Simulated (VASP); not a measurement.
A run of VASP 6.6.1 is set up as follows.

INCAR

```
PREC = Accurate
ENCUT = 520
EDIFF = 1E-7
ISMEAR = -1
SIGMA = 0.05
LREAL = False
LASPH = True
NELM = 100
ALGO = Normal
ISIF = 2
LWAVE = False
LCHARG = True
ISPIN = 2
MAGMOM = 2 0
LORBIT = 11
LMAXMIX = 6
GGA = PE
LELF = True
LVHAR = True
NBANDS = 20
```

File KPOINTS:

```
regular mesh
0
Gamma
  9 9 9
```

Contents of POSCAR:

```
PrO
1.0
    0.0000000000      2.5393665511      2.5393665511
    2.5393665511      0.0000000000      2.5393665511
    2.5393665511      2.5393665511      0.0000000000
Pr O
1 1
Direct
    0.0000000000      0.0000000000      0.0000000000
    0.5000000000      0.5000000000      0.5000000000
```

Potentials or basis: VASP PAW PBE potentials, release 64 (Pr, O).

Run with:

```bash
$ cat potpaw_PBE.64/Pr/POTCAR potpaw_PBE.64/O/POTCAR > POTCAR
$ mpirun -np 1 vasp_std > vasp.out
```

**Question.** Predict the pressure.

**Answer.** -4.2 GPa.

**Question.** What does it give for the site moments?

**Answer.** Pr +2.11; O -0.06 μB.

**Question.** What does it give for the net moment?

**Answer.** 2.43 μB per cell.

**Question.** Predict the band gap on the k mesh.

**Answer.** None (metal or under the smearing width).

Caveat: the magnetic or orbital state may not be the lowest; spin-orbit coupling is left out, which moves the levels of the heavy elements; without U or exact exchange the f levels are misplaced, which can shift volumes. The state reached can hang on the start; a lower one may exist.

Time and hardware: the PBE single point behind this (2 atoms in its input) needed 1.9 min on one MPI rank of Intel Xeon Platinum 8488C (Sapphire Rapids). The host was shared, so the time is rough.
